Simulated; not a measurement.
## SrSeO₃: reading a single point

```
Sr Se O
1.0
     6.58505    0.00000    0.00000
     0.00000    5.48728    0.00000
    -1.33665    0.00000    4.26031
Sr Se O
2 2 6
Cartesian
  4.1559 1.3718 1.4796
  1.0925 4.1155 2.7807
  0.9458 1.3718 0.2722
  4.3026 4.1155 3.9881
  -0.1884 1.3718 2.8693
  5.4368 4.1155 1.3910
  1.9315 2.6641 0.7426
  3.3169 5.4077 3.5177
  3.3169 2.8232 3.5177
  1.9315 0.0796 0.7426
```

The numbers come from plane-wave PAW DFT: PBE, no spin polarisation, 420 eV, 4×5×6 Γ-centred k points, fermi-dirac occupations (width 0.1 eV). Nothing was relaxed.

Problem. Describe some of the short contacts.

Solution. Se–O at 1.68 Å: least valence density 1.51 e/Å³ and ELF 0.71 there, a shared, covalent-like contact. Sr–O at 2.64 Å: least valence density 0.18 e/Å³ and ELF 0.08 there, a closed-shell (ionic or weak) contact. Both are smooth PAW fields, read partly inside the augmentation spheres.

Problem. Where is the largest force?

Solution. The largest is on O5 (and as large on other atoms): 1.38 eV/Å, components (0.09, 0.00, -1.37). It makes 177° with the line to a nearest neighbour, Se3 at 1.68 Å, pointing away from it.

Problem. Which orbitals make up the band edges?

Solution. Within 0.7 eV of the edges, the states project mainly on O p (74 %) and Se p (12 %) below the gap and on Se p (48 %) and O p (32 %) above it.

Problem. How is the charge shared?

Solution. Bader charges in e: Sr +1.66, Se +1.96, O -1.21. In the mean Se gives up most and O takes most.

Problem. Is there a gap, and of what kind?

Solution. The gap is 3.89 eV, direct at the points sampled.

Problem. What is the formation energy?

Solution. -1.87 eV an atom against the elements' usual phases (free molecules for gases, crystals otherwise, with no correction for O₂ or N₂), so it is bound against them; other compounds may still compete. Relaxing would lower it.

Problem. Is the cell too large or too small?

Solution. The pressure is 5.5 GPa (compression positive), so with the atoms held at these fractions the cell would first expand; the forces are large, so a full relaxation may end otherwise. The principal stresses 3.5, 6.2, 6.7 GPa differ, so its shape would change too.

Origin: a database entry at a rescaled volume.

Timing: the run behind this (10 atoms in its input) took 75 s of wall time on one thread (processor not recorded). The program was a development build.
